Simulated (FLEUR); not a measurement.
# TaF3 (Pm-3m) in FLEUR: further runs

One crystal, TaF3, is run at these levels: r2SCAN; tasks: equation of state.

Everything below comes from runs of FLEUR MaX-R8.1 (later development tree). Logs are shortened: lines on timing, memory, paths and dates and some standing lists are left out, and cuts for length are marked.

**1. The crystal as given**

It takes space group Pm-3m (No. 221, cubic). The conventional cell has a = 3.901 Å, b = 3.901 Å, c = 3.901 Å, α = 90.00°, β = 90.00°, γ = 90.00°. Ta (site symmetry m-3m) is surrounded by 6 F at 1.95 Å. Around F (site symmetry 4/mmm) lie 2 Ta at 1.95 Å.

**2. Equation of state, r2SCAN, 13.95 Å³/atom (volume scaled by 0.94)**

File inp.xml:

```xml
<?xml version="1.0" encoding="UTF-8" standalone="no"?>
<fleurInput fleurInputVersion="0.39">
   <comment>
      TaF3                                                                                                
   </comment>
   <calculationSetup>
      <cutoffs Kmax="5.67" Gmax="17.6" GmaxXC="17.6" numbands="0"/>
      <scfLoop itmax="80" minDistance="0.0001" maxIterBroyd="30" imix="Anderson" alpha="0.05" precondParam="0.0" spinf="2.0" sdNocoIR="T"/>
      <coreElectrons ctail="F" frcor="F" kcrel="0" coretail_lmax="0"/>
      <xcFunctional name="LibXC" relativisticCorrections="F">
         <LibXCName exchange="mgga_x_r2scan" correlation="mgga_c_r2scan"/>
         <AuxGGA exchange="117" correlation="130"/>
      </xcFunctional>
      <magnetism jspins="1"/>
      <soc l_soc="F" theta="0.0" phi="0.0" spav="F"/>
      <expertModes spex="0" secvar="F"/>
      <geometryOptimization l_f="F" forcealpha="1.0" forcemix="BFGS" epsdisp="0.00001" epsforce="0.00001"/>
      <ldaU l_linMix="F" mixParam="0.05" spinf="1.0"/>
   </calculationSetup>
   <cell>
      <bzIntegration valenceElectrons="48.0" mode="hist" fermiSmearingEnergy="0.00183747">
         <kPointListSelection listName="default-1"/>
         <!-- k-points included here -->
         <xi:include xmlns:xi="http://www.w3.org/2001/XInclude" href="kpts.xml"> </xi:include>
      </bzIntegration>
      <!-- symmetry operations included here -->
      <xi:include xmlns:xi="http://www.w3.org/2001/XInclude" href="sym.xml"> </xi:include>
      <bulkLattice scale="0.9795861087">
         <bravaisMatrix>
            <row-1>    7.3721995572895196     0.0000000000000000     0.0000000000000000</row-1>
            <row-2>    0.0000000000000000     7.3721995572895196     0.0000000000000000</row-2>
            <row-3>    0.0000000000000000     0.0000000000000000     7.3721995572895196</row-3>
         </bravaisMatrix>
      </bulkLattice>
[... 15 lines left out ...]
         <lo type="SCLO" l="3" n="4" eDeriv="2"/>
      </species>
      <species name="Fluorine (F)" element="F" atomicNumber="9">
         <mtSphere radius="1.27" gridPoints="433" logIncrement="0.024"/>
         <atomicCutoffs lmax="8" lnonsphr="8"/>
         <electronConfig flipSpins="F">
            <coreConfig>(1s1/2)</coreConfig>
            <valenceConfig>(2s1/2) (2p1/2) (2p3/2)</valenceConfig>
            <stateOccupation state="(2p1/2)" spinUp="0.833333" spinDown="0.833333"/>
            <stateOccupation state="(2p3/2)" spinUp="1.666667" spinDown="1.666667"/>
         </electronConfig>
         <energyParameters s="2" p="2" d="3" f="4"/>
         <lo type="SCLO" l="0" n="2" eDeriv="2"/>
         <lo type="SCLO" l="1" n="2" eDeriv="2"/>
         <lo type="SCLO" l="2" n="3" eDeriv="2"/>
      </species>
   </atomSpecies>
   <atomGroups>
      <atomGroup species="Tantalum (Ta)">
         <relPos label="                   1">.0000000000 .0000000000 .0000000000</relPos>
         <force calculate="T" relaxXYZ="TTT"/>
      </atomGroup>
      <atomGroup species="Fluorine (F)">
         <relPos label="                   2">.0000000000 .0000000000 1.000/2.000</relPos>
         <relPos label="                   3">.0000000000 1.000/2.000 .0000000000</relPos>
         <relPos label="                   4">1.000/2.000 .0000000000 .0000000000</relPos>
         <force calculate="T" relaxXYZ="TTT"/>
      </atomGroup>
   </atomGroups>
   <output dos="F" band="F" slice="F">
      <checks vchk="F" cdinf="F"/>
      <bandDOS minEnergy="-.5*Htr" maxEnergy="0.5*Htr" sigma="0.015" storeEVData="T"/>
      <vacuumDOS vacdos="F" integ="F" star="F" nstars="0" locx1="0.0" locy1="0.0" locx2="0.0" locy2="0.0" nstm="0" tworkf="0.0"/>
      <unfoldingBand unfoldBand="F" supercellX="1" supercellY="1" supercellZ="1"/>
      <plotting iplot="0" polar="F">
         <plot TwoD="T" vec1="  1.0  0.0  0.0" vec2="  0.0  1.0  0.0" vec3="  0.0  0.0  1.0" zero="  0.0  0.0  0.0" file="plot"/>
      </plotting>
      <chargeDensitySlicing numkpt="0" minEigenval="0.0" maxEigenval="0.0" nnne="0" pallst="F"/>
      <specialOutput eonly="F"/>
      <moessbauerParams electricFieldGradient="T" isomerShift="T" coreHyperfine="T" valenceHyperfine="T"/>
      <magneticCircularDichroism mcd="F" energyLo="-10.0" energyUp="0.0"/>
   </output>
  <!-- We include the file relax.xml here to enable relaxations (see documentation) -->
  <xi:include xmlns:xi="http://www.w3.org/2001/XInclude" href="relax.xml"> <xi:fallback/> </xi:include>
</fleurInput>
```

Potentials or basis: all-electron, FLAPW.

Started as:

```console
$ inpgen -f crystal.txt -profile fastHighL
$ # inp.xml edited to the form shown
$ fleur_MPI
```

The log of the run:

```text
Welcome to FLEUR        (www.flapw.de)
      MaX-Release 8.1          (www.max-centre.eu)
 func_ids         498         497         498         497
 MetaGGA potential functional detected - V_tau will be computed
 Auxiliary Potential for radial basis: exchange=         117  correlation=         130
The functional 'Re-regularized SCAN exchange by Furness et al' is an exchange functional, it belongs to the 'MGGA' family and is defined in the reference(s):
[1] J. W. Furness, A. D. Kaplan, J. Ning, J. P. Perdew, and J. Sun.,  J. Phys. Chem. Lett. 11, 8208-8215 (2020)
[2] J. W. Furness, A. D. Kaplan, J. Ning, J. P. Perdew, and J. Sun.,  J. Phys. Chem. Lett. 11, 9248-9248 (2020)
The functional 'Re-regularized SCAN correlation by Furness et al' is a correlation functional, it belongs to the 'MGGA' family and is defined in the reference(s):
[1] J. W. Furness, A. D. Kaplan, J. Ning, J. P. Perdew, and J. Sun.,  J. Phys. Chem. Lett. 11, 8208-8215 (2020)
[2] J. W. Furness, A. D. Kaplan, J. Ning, J. P. Perdew, and J. Sun.,  J. Phys. Chem. Lett. 11, 9248-9248 (2020)
 Using same functional for VXC and EXC

 ========== k-point set info ==========
 Selected k-point list: default-1
 k-point list type: mesh
 7 x 7 x 7
 Number of k points: 20

 ------------Calculation Setup---------------------------
 Number of MPI-tasks      :            1
 Number of PE/node        :            1
 Number of OMP-threads    :            1
 Most efficient MPI parallelization for:
           1           2           4           5          10          20
 Additional eigenvalue parallelization possible
 Number of basis functions:         1301
 Approximate size of matrices (H+S) per k-point:         0.025 GB
 --------------------------------------------------------
The functional 'Hammer, Hansen, and Norskov' is an exchange functional, it belongs to the 'GGA' family and is defined in the reference(s):
[... 6 lines left out ...]
 Reset of history
 Reset of history
 Iteration:     1   Distance:      36.03240074 me/bohr^3
The functional 'Hammer, Hansen, and Norskov' is an exchange functional, it belongs to the 'GGA' family and is defined in the reference(s):
[1] B. Hammer, L. B. Hansen, and J. K. Nørskov.,  Phys. Rev. B 59, 7413 (1999)
The functional 'Perdew, Burke & Ernzerhof' is a correlation functional, it belongs to the 'GGA' family and is defined in the reference(s):
[1] J. P. Perdew, K. Burke, and M. Ernzerhof.,  Phys. Rev. Lett. 77, 3865 (1996)
[2] J. P. Perdew, K. Burke, and M. Ernzerhof.,  Phys. Rev. Lett. 78, 1396 (1997)
 Using same functional for VXC and EXC
 Iteration:     2   Distance:      33.53698804 me/bohr^3
The functional 'Hammer, Hansen, and Norskov' is an exchange functional, it belongs to the 'GGA' family and is defined in the reference(s):
[1] B. Hammer, L. B. Hansen, and J. K. Nørskov.,  Phys. Rev. B 59, 7413 (1999)
The functional 'Perdew, Burke & Ernzerhof' is a correlation functional, it belongs to the 'GGA' family and is defined in the reference(s):
[1] J. P. Perdew, K. Burke, and M. Ernzerhof.,  Phys. Rev. Lett. 77, 3865 (1996)
[2] J. P. Perdew, K. Burke, and M. Ernzerhof.,  Phys. Rev. Lett. 78, 1396 (1997)
 Using same functional for VXC and EXC
 Iteration:     3   Distance:      31.31814859 me/bohr^3
The functional 'Hammer, Hansen, and Norskov' is an exchange functional, it belongs to the 'GGA' family and is defined in the reference(s):
[1] B. Hammer, L. B. Hansen, and J. K. Nørskov.,  Phys. Rev. B 59, 7413 (1999)
The functional 'Perdew, Burke & Ernzerhof' is a correlation functional, it belongs to the 'GGA' family and is defined in the reference(s):
[1] J. P. Perdew, K. Burke, and M. Ernzerhof.,  Phys. Rev. Lett. 77, 3865 (1996)
[2] J. P. Perdew, K. Burke, and M. Ernzerhof.,  Phys. Rev. Lett. 78, 1396 (1997)
 Using same functional for VXC and EXC
 Iteration:     4   Distance:      14.80742327 me/bohr^3
The functional 'Hammer, Hansen, and Norskov' is an exchange functional, it belongs to the 'GGA' family and is defined in the reference(s):
[1] B. Hammer, L. B. Hansen, and J. K. Nørskov.,  Phys. Rev. B 59, 7413 (1999)
The functional 'Perdew, Burke & Ernzerhof' is a correlation functional, it belongs to the 'GGA' family and is defined in the reference(s):
[1] J. P. Perdew, K. Burke, and M. Ernzerhof.,  Phys. Rev. Lett. 77, 3865 (1996)
[2] J. P. Perdew, K. Burke, and M. Ernzerhof.,  Phys. Rev. Lett. 78, 1396 (1997)
 Using same functional for VXC and EXC
 Iteration:     5   Distance:       8.62693791 me/bohr^3
The functional 'Hammer, Hansen, and Norskov' is an exchange functional, it belongs to the 'GGA' family and is defined in the reference(s):
[1] B. Hammer, L. B. Hansen, and J. K. Nørskov.,  Phys. Rev. B 59, 7413 (1999)
The functional 'Perdew, Burke & Ernzerhof' is a correlation functional, it belongs to the 'GGA' family and is defined in the reference(s):
[1] J. P. Perdew, K. Burke, and M. Ernzerhof.,  Phys. Rev. Lett. 77, 3865 (1996)
[2] J. P. Perdew, K. Burke, and M. Ernzerhof.,  Phys. Rev. Lett. 78, 1396 (1997)
 Using same functional for VXC and EXC
 Iteration:     6   Distance:       1.93677658 me/bohr^3
The functional 'Hammer, Hansen, and Norskov' is an exchange functional, it belongs to the 'GGA' family and is defined in the reference(s):
[1] B. Hammer, L. B. Hansen, and J. K. Nørskov.,  Phys. Rev. B 59, 7413 (1999)
The functional 'Perdew, Burke & Ernzerhof' is a correlation functional, it belongs to the 'GGA' family and is defined in the reference(s):
[1] J. P. Perdew, K. Burke, and M. Ernzerhof.,  Phys. Rev. Lett. 77, 3865 (1996)
[2] J. P. Perdew, K. Burke, and M. Ernzerhof.,  Phys. Rev. Lett. 78, 1396 (1997)
 Using same functional for VXC and EXC
[... 96 lines left out ...]
[2] J. P. Perdew, K. Burke, and M. Ernzerhof.,  Phys. Rev. Lett. 78, 1396 (1997)
 Using same functional for VXC and EXC
 Iteration:    21   Distance:       0.00042449 me/bohr^3
The functional 'Hammer, Hansen, and Norskov' is an exchange functional, it belongs to the 'GGA' family and is defined in the reference(s):
[1] B. Hammer, L. B. Hansen, and J. K. Nørskov.,  Phys. Rev. B 59, 7413 (1999)
The functional 'Perdew, Burke & Ernzerhof' is a correlation functional, it belongs to the 'GGA' family and is defined in the reference(s):
[1] J. P. Perdew, K. Burke, and M. Ernzerhof.,  Phys. Rev. Lett. 77, 3865 (1996)
[2] J. P. Perdew, K. Burke, and M. Ernzerhof.,  Phys. Rev. Lett. 78, 1396 (1997)
 Using same functional for VXC and EXC
 Iteration:    22   Distance:       0.00058470 me/bohr^3
The functional 'Hammer, Hansen, and Norskov' is an exchange functional, it belongs to the 'GGA' family and is defined in the reference(s):
[1] B. Hammer, L. B. Hansen, and J. K. Nørskov.,  Phys. Rev. B 59, 7413 (1999)
The functional 'Perdew, Burke & Ernzerhof' is a correlation functional, it belongs to the 'GGA' family and is defined in the reference(s):
[1] J. P. Perdew, K. Burke, and M. Ernzerhof.,  Phys. Rev. Lett. 77, 3865 (1996)
[2] J. P. Perdew, K. Burke, and M. Ernzerhof.,  Phys. Rev. Lett. 78, 1396 (1997)
 Using same functional for VXC and EXC
 Iteration:    23   Distance:       0.00010386 me/bohr^3
The functional 'Hammer, Hansen, and Norskov' is an exchange functional, it belongs to the 'GGA' family and is defined in the reference(s):
[1] B. Hammer, L. B. Hansen, and J. K. Nørskov.,  Phys. Rev. B 59, 7413 (1999)
The functional 'Perdew, Burke & Ernzerhof' is a correlation functional, it belongs to the 'GGA' family and is defined in the reference(s):
[1] J. P. Perdew, K. Burke, and M. Ernzerhof.,  Phys. Rev. Lett. 77, 3865 (1996)
[2] J. P. Perdew, K. Burke, and M. Ernzerhof.,  Phys. Rev. Lett. 78, 1396 (1997)
 Using same functional for VXC and EXC
 Iteration:    24   Distance:       0.00010483 me/bohr^3
The functional 'Hammer, Hansen, and Norskov' is an exchange functional, it belongs to the 'GGA' family and is defined in the reference(s):
[1] B. Hammer, L. B. Hansen, and J. K. Nørskov.,  Phys. Rev. B 59, 7413 (1999)
The functional 'Perdew, Burke & Ernzerhof' is a correlation functional, it belongs to the 'GGA' family and is defined in the reference(s):
[1] J. P. Perdew, K. Burke, and M. Ernzerhof.,  Phys. Rev. Lett. 77, 3865 (1996)
[2] J. P. Perdew, K. Burke, and M. Ernzerhof.,  Phys. Rev. Lett. 78, 1396 (1997)
 Using same functional for VXC and EXC
 Iteration:    25   Distance:       0.00000861 me/bohr^3

 ********************************************************************
 Run finished successfully
 Stop message:
   all done
 ********************************************************************
```

Run time: 5.2 min. Hardware: 1 thread of Intel Xeon Platinum 8488C (Sapphire Rapids), shared host; peak memory 0.13 GiB.

Results:

| Item | Value |
| --- | --- |
| Free energy | -433334.4575 eV |
| Band gap on the k mesh | none (metal or under the smearing width) |
| Valence electrons inside the program's atomic spheres | Ta 23.57; F 5.25 (radii Ta 2.04, F 1.27 bohr) |

Caveat: the meta-GGA is that of a development version, with a GGA for the radial functions and cores and without core tails.

**3. Equation of state, r2SCAN, 14.25 Å³/atom (volume scaled by 0.96)**

Changes to inp.xml since step 2:

```diff
@@ -27,3 +27,3 @@
       <xi:include xmlns:xi="http://www.w3.org/2001/XInclude" href="sym.xml"> </xi:include>
-      <bulkLattice scale="0.9795861087">
+      <bulkLattice scale="0.9864848297">
          <bravaisMatrix>
```

Potentials or basis: all-electron, FLAPW.

Started as:

```console
$ inpgen -f crystal.txt -profile fastHighL
$ # inp.xml edited to the form shown
$ fleur_MPI
```

Wall time 4.1 min (1 thread of Intel Xeon Platinum 8488C (Sapphire Rapids), shared host); peak memory 0.13 GiB.

The run converged. Its results:

| Property | Result |
| --- | --- |
| Free energy | -433334.7139 eV |
| Band gap on the k mesh | none (metal or under the smearing width) |
| Valence electrons inside the program's atomic spheres | Ta 23.54; F 5.25 (radii Ta 2.04, F 1.27 bohr) |

Caveat: the meta-GGA is that of a development version, with a GGA for the radial functions and cores and without core tails.

**4. Equation of state, r2SCAN, 14.84 Å³/atom**

Changes to inp.xml since step 3:

```diff
@@ -27,3 +27,3 @@
       <xi:include xmlns:xi="http://www.w3.org/2001/XInclude" href="sym.xml"> </xi:include>
-      <bulkLattice scale="0.9864848297">
+      <bulkLattice scale="1.0000000000">
          <bravaisMatrix>
```

Started as:

```console
$ inpgen -f crystal.txt -profile fastHighL
$ # inp.xml edited to the form shown
$ fleur_MPI
```

It took 5.3 min on 1 thread of Intel Xeon Platinum 8488C (Sapphire Rapids), shared host; peak memory 0.14 GiB.

The run converged. Its results:

```
Free energy                                           : -433335.0563 eV
Band gap on the k mesh                                : none (metal or under the smearing width)
Valence electrons inside the program's atomic spheres : Ta 23.50; F 5.23 (radii Ta 2.04, F 1.27 bohr)
```

Caveat: the meta-GGA is that of a development version, with a GGA for the radial functions and cores and without core tails.

**5. Equation of state, r2SCAN, 15.44 Å³/atom (volume scaled by 1.04)**

Changes to inp.xml since step 4:

```diff
@@ -27,3 +27,3 @@
       <xi:include xmlns:xi="http://www.w3.org/2001/XInclude" href="sym.xml"> </xi:include>
-      <bulkLattice scale="1.0000000000">
+      <bulkLattice scale="1.0131594038">
          <bravaisMatrix>
```

Started as:

```console
$ inpgen -f crystal.txt -profile fastHighL
$ # inp.xml edited to the form shown
$ fleur_MPI
```

It took 6.2 min on 1 thread of Intel Xeon Platinum 8488C (Sapphire Rapids), shared host; peak memory 0.14 GiB.

The run converged. Its results:

```yaml
Free_energy: -433335.2927 eV
Band_gap_on_the_k_mesh: none (metal or under the smearing width)
Valence_electrons_inside_the_program's_atomic_spheres: Ta 23.45; F 5.22 (radii Ta 2.04, F 1.27 bohr)
```

Caveat: the meta-GGA is that of a development version, with a GGA for the radial functions and cores and without core tails.

**6. Equation of state, r2SCAN, 15.73 Å³/atom (volume scaled by 1.06)**

Changes to inp.xml since step 5:

```diff
@@ -27,3 +27,3 @@
       <xi:include xmlns:xi="http://www.w3.org/2001/XInclude" href="sym.xml"> </xi:include>
-      <bulkLattice scale="1.0131594038">
+      <bulkLattice scale="1.0196128224">
          <bravaisMatrix>
```

Potentials or basis: all-electron, FLAPW.

Started as:

```console
$ inpgen -f crystal.txt -profile fastHighL
$ # inp.xml edited to the form shown
$ fleur_MPI
```

Wall time 5.2 min (1 thread of Intel Xeon Platinum 8488C (Sapphire Rapids), shared host); peak memory 0.15 GiB.

Results (log left out):

| Quantity | Value |
| --- | --- |
| Free energy | -433335.3712 eV |
| Band gap on the k mesh | none (metal or under the smearing width) |
| Valence electrons inside the program's atomic spheres | Ta 23.43; F 5.21 (radii Ta 2.04, F 1.27 bohr) |

Caveat: the meta-GGA is that of a development version, with a GGA for the radial functions and cores and without core tails.
